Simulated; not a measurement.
# ZrB (Fm-3m): reference runs

How does ZrB come out in PBE? The cell is run as given.

Everything below comes from runs of the program. Logs are shortened: lines on timing, memory, paths and dates and some standing lists are left out, and cuts for length are marked.

## (1) The structure

It takes space group Fm-3m (No. 225, cubic). Conventional cell: a = 4.650 Å, b = 4.650 Å, c = 4.650 Å, α = 90.00°, β = 90.00°, γ = 90.00°. Around Zr (site symmetry m-3m) lie 6 B at 2.33 Å. B (site symmetry m-3m) has 6 Zr at 2.33 Å as nearest neighbours.

## (2) Single point, PBE

Input file input.yaml:

```yaml
crystal:
  lattice:
    - [0.0, 2.325, 2.325]
    - [2.325, 0.0, 2.325]
    - [2.325, 2.325, 0.0]
  atoms:
    - { symbol: Zr, position: [0.0, 0.0, 0.0] }
    - { symbol: B, position: [0.5, 0.5, 0.5] }
kpoints:
  mp_grid: { grid: [10, 10, 10] }
scf:
  occupations: { method: fermi_dirac, width: 0.05 }
hamiltonian:
  xc: pbe
  pseudopotentials: { kind: all_electron, lapw: { basis_error: 0.001 } }
output:
  forces: true
  stress: true
  eigenvalues: true
  populations: true
```

Potentials or basis: all-electron LAPW, scalar-relativistic.

Launch:

```bash
> dft run input.yaml --threads 1 --pin off --max-ram 2560MiB --backend cpu --events-out ev --progress --plain --runs-dir out
```

What it wrote:

```text
Warning: RAYON_NUM_THREADS=1 ignored (pool sized by the plan → 1); use --threads N
Zr: projections on atomic orbitals take those of the free atom 1s2 2s2 2p6 3s2 3p6 3d10 4s2 4p6 4d2 5s2, of charge +0.00 (hamiltonian.pseudopotentials.projection_atoms)
B: projections on atomic orbitals take those of the free atom 1s2 2s2 2p1, of charge +0.00 (hamiltonian.pseudopotentials.projection_atoms)
LAPW: plane waves up to 8.025 Å⁻¹, error target 1.0e-3 eV per atom; small_component_spin mean_spin; B in spheres of 0.980 Å, 5 of its electrons in bands, Dirac shells []; Zr in spheres of 1.345 Å, 30 of its electrons in bands, Dirac shells [] (how accurate: hamiltonian.pseudopotentials.lapw.basis_error, Limitations)
Engine: dft, aarch64-unknown-linux-gnu
Pseudopotentials: kind: all_electron
Pseudopotential: Zr, LAPW, valence charge 30, lapw/all_electron/scalar/gaussian/Zr, Koelling and Harmon's equation, gaussian nucleus
Pseudopotential: B, LAPW, valence charge 5, lapw/all_electron/scalar/gaussian/B, Koelling and Harmon's equation, gaussian nucleus
Functional definition: PBE
  parameter kappa = 0.804
  parameter beta = 0.06672455060314922
  exchange = pbe_x(kappa = kappa, mu = beta*pi^2/3)
  correlation = pbe_c(beta = beta)
Crystal: 2 atoms, lattice volume = 25.136 Å³
Basis set: ecut = 245.39449777249902 eV, 229 PW (Γ), exchange–correlation at level 2
Bands: 22, of which v1, the nominal top of the filled ones, is band 18 counted from 1 (17 counted from 0)
Symmetry: 48 space group operations
Space group: Fm-3m (ITA 225), of the structure as read, at distance tolerance 2.9e-5 Å
k-points: 47 of 1000
Non-local potential: Zr, projectors of the file, none
Non-local potential: B, projectors of the file, none
Initial density: superposition of atomic densities (chi_scale 0.1, normalization cell, long waves kept (reshape's long-wave potential 0.00 eV rms))
Initial wavefunctions: plane waves of lowest kinetic energy (no species holds an atomic orbital)
Functional: x = pbe(κ = 0.804, μ = 0.2195149727645171), c = pbe(β = 0.06672455060314922)
iter 1 solved again at ethr=5.48e-3 eV; its pass at ethr=1.00e-1 eV (dr2=1.92e0 eV) is discarded
SCF iter   1: F=—  HF=-98604.422905 eV  |F-HF|=—  |Δ(HF+E_count)|=         —  Δρ=7.32e-2  dr2=1.92e0  ethr=5.48e-3  ⟨swp⟩=2.0  Hψ=6661  notcnv=0
preconditioner: auto → Kerker (q_TF=auto, 2.883 Å⁻¹)  [metal: Δε(μ)=0.047 eV  Ē_g=18.197 eV  σ=0.050 eV  W_gap=0.22  n_scr=14 (ndim 8)  ℏωp=26.7 eV  f_vac=0.000  D(μ)=1.13/eV (n_scr^D=14)]
SCF iter   2: F=—  HF=-98603.720431 eV  |F-HF|=—  |Δ(HF+E_count)|=   7.02e-1  Δρ=2.76e-2  dr2=2.81e-1  ethr=5.48e-3  ⟨swp⟩=2.8  Hψ=2887  notcnv=0
SCF iter   3: F=—  HF=-98603.676116 eV  |F-HF|=—  |Δ(HF+E_count)|=   4.43e-2  Δρ=1.43e-2  dr2=7.62e-2  ethr=8.04e-4  ⟨swp⟩=2.0  Hψ=3175  notcnv=0
iter 4 solved again at ethr=2.05e-6 eV; its pass at ethr=2.18e-4 eV (dr2=7.19e-4 eV) is discarded
SCF iter   4: F=—  HF=-98603.672635 eV  |F-HF|=—  |Δ(HF+E_count)|=         —  Δρ=1.93e-3  dr2=7.22e-4  ethr=2.05e-6  ⟨swp⟩=2.1  Hψ=5239  notcnv=0
the basis was enlarged: its passes take 142.0 KiB over the memory plan, 1 of 1 planned eigensolver slots
SCF iter   5: F=—  HF=-98603.671732 eV  |F-HF|=—  |Δ(HF+E_count)|=   9.02e-4  Δρ=1.06e-3  dr2=2.77e-4  ethr=2.05e-6  ⟨swp⟩=2.0  Hψ=2981  notcnv=0
SCF iter   6: F=—  HF=-98603.671727 eV  |F-HF|=—  |Δ(HF+E_count)|=   5.18e-6  Δρ=3.75e-4  dr2=4.82e-5  ethr=7.92e-7  ⟨swp⟩=2.0  Hψ=2981  notcnv=0
SCF iter   7: F=—  HF=-98603.671722 eV  |F-HF|=—  |Δ(HF+E_count)|=   5.35e-6  Δρ=5.73e-5  dr2=8.02e-7  ethr=1.38e-7  ⟨swp⟩=2.0  Hψ=2981  notcnv=0
SCF iter   8: F=—  HF=-98603.671722 eV  |F-HF|=—  |Δ(HF+E_count)|=   4.26e-8  Δρ=1.93e-5  dr2=1.06e-7  ethr=2.29e-9  ⟨swp⟩=2.0  Hψ=2982  notcnv=0
SCF iter   9: F=-98603.671722 eV  HF=-98603.671722 eV  |F-HF|=9.17e-10  |Δ(HF+E_count)|=   1.97e-8  Δρ=2.81e-6  dr2=1.16e-9  ethr=3.02e-10  ⟨swp⟩=2.9  Hψ=3086  notcnv=0
SCF 1 converged in 9 iterations: F = -98603.671722 eV  dr2 = 1.16e-9
SCF converged after 9 iterations
Free energy (F): -98603.671722 eV
Harris-Foulkes:  -98603.671722 eV  (|F-HF|=9.17e-10)
Internal energy: -98603.663037 eV  (E = F + TS)
E sigma→0 (E₀):  -98603.667379 eV
Entropy (-TS):   -0.008685 eV (-4.342 meV/atom)
Fermi energy:    16.279801 eV
--- Per-component energies (eV) ---
  E_band       = -4345.508771
  E_kinetic    = 101838.912546
  E_xc         = -3225.067453
  E_electrostatic = -197217.508130  (all electrons and nuclei)
  E_smearing   = -0.008685  (= −TS)
  E_closure    = 0.000000  (closes the sum)
  E_atoms      = -98589.298602  (free atoms, spherical and without spin; not in F)
  Σ components = -98603.671722   (vs F -98603.671722, Δ=0.00e0)
  Basis errors (estimates in eV, not in F): energy 3.9e-4 per atom: plane waves 3.5e-4 (1.9e-4 summed), levels above the bands 2.8e-36, relativity 3.0e-8, radial functions 4.1e-5, core shells 5.4e-13; eigenvalues (radial functions only) 3.9e-6; not estimated: angular momenta, meshes, grids; target (lapw.basis_error) 1.0e-3; muffin-tin radii B 0.980 Å, Zr 1.345 Å
--- Forces (eV/Å), atoms counted from 1 ---
  atom   1  Zr    -0.00000000     0.00000000     0.00000000
  atom   2  B      0.00000000    -0.00000000    -0.00000000
  max |Σ_I F_I| component: 1.18e-30 eV/Å
--- Stress (GPa, compression-positive) ---
       34.653009       0.000000       0.000000
        0.000000      34.653009       0.000000
        0.000000       0.000000      34.653009
  P = ⅓ Tr σ = 34.6530 GPa (346.530 kbar)
--- Band table (eV; the first three rows and the last of 47) ---
  k-point 0: bands = ["-380.0777", "-292.9595", "-292.9595", "-292.9595", "-155.2134", "-150.1216", "-150.1216", "-150.1216", "-150.1089", "-150.1089", "-30.4754", "-8.2227", "-8.2227", "-8.2227", "7.9574", "18.2124", "18.2124", "18.2124", "19.9892", "19.9892", "20.0960", "20.0960"]
  k-point 1: bands = ["-380.0777", "-292.9595", "-292.9595", "-292.9595", "-155.2134", "-150.1216", "-150.1216", "-150.1216", "-150.1089", "-150.1089", "-30.4641", "-8.3210", "-8.2318", "-8.2318", "8.2298", "17.4417", "17.9079", "17.9079", "18.8846", "18.8846", "20.4715", "22.0426"]
  k-point 2: bands = ["-380.0777", "-292.9595", "-292.9595", "-292.9595", "-155.2134", "-150.1216", "-150.1216", "-150.1216", "-150.1089", "-150.1089", "-30.4342", "-8.5705", "-8.2554", "-8.2554", "8.9792", "16.0915", "16.6909", "16.6909", "19.4003", "19.4003", "20.9463", "24.2936"]
  k-point 46: bands = ["-380.0777", "-292.9595", "-292.9595", "-292.9595", "-155.2134", "-150.1216", "-150.1216", "-150.1216", "-150.1089", "-150.1089", "-30.3142", "-8.9044", "-8.7417", "-8.5653", "10.6560", "15.2047", "15.4726", "15.5942", "20.7139", "22.1897", "23.2359", "24.4444"]
--- Löwdin populations: 2 sites ---
  site symbol       q [e]
     0     Zr     39.4182
     1      B      5.5602
  spilling = 0.000481 (of n_electrons = 45.000000)
```

Wall time 8.3 s (1 thread of Arm Neoverse V1, shared host); peak memory 0.27 GiB.

What came out:

```
Free energy            : -98603.6717 eV
Pressure               : 34.7 GPa
Band gap on the k mesh : none (metal or under the smearing width)
Loewdin charges        : Zr +0.58; B -0.56 e
```

Caveat: the pressure on the cell as given is tens of GPa.
